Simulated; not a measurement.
WN2: the effect of functional

Crystal: WN2.

```
CELL_PARAMETERS angstrom
1.46402 0.84525 5.53860
-1.46402 0.84525 5.53860
0.00000 -1.69050 5.53860
ATOMIC_POSITIONS crystal
W 0.00000 0.00000 0.00000
N 0.82300 0.82300 0.82300
N 0.17700 0.17700 0.17700
```

The cell isn't the ideal one: volume scaled by 1.04.

Alike in all runs:

| Quantity | Value |
| --- | --- |
| Program | unnamed code |
| Task | single point |
| Potentials or basis | built-in PAW |
| Cutoff | 420 eV (not typed: the program's choice for these potentials) |
| k mesh | 11 × 11 × 11 |
| Occupations | fermi-dirac, width 0.05 eV |
| Spin | no spin polarisation |

```tsv
functional	pressure (GPa)	largest force (eV/Å)
LDA	-31.3	0.01
PBE	?	?
PBEsol	-28.0	0.10
```

Task: What does the run with functional PBE give?

Result: Pressure -22.7 GPa; largest force 0.20 eV/Å.

Caveats: the PAW data sets come from PBE, with cores solved anew for the run's functional, which leaves a small shift of forces and pressure (some runs).

Wall times with 3 atoms in the input: LDA single point, 4.4 s; PBEsol single point, 4.4 s; PBE single point, 5.4 s. They ran on one thread of Intel Xeon at 2.3 GHz. This isn't a like-for-like benchmark. The hosts were shared, so the times are rough. The program was a development build.
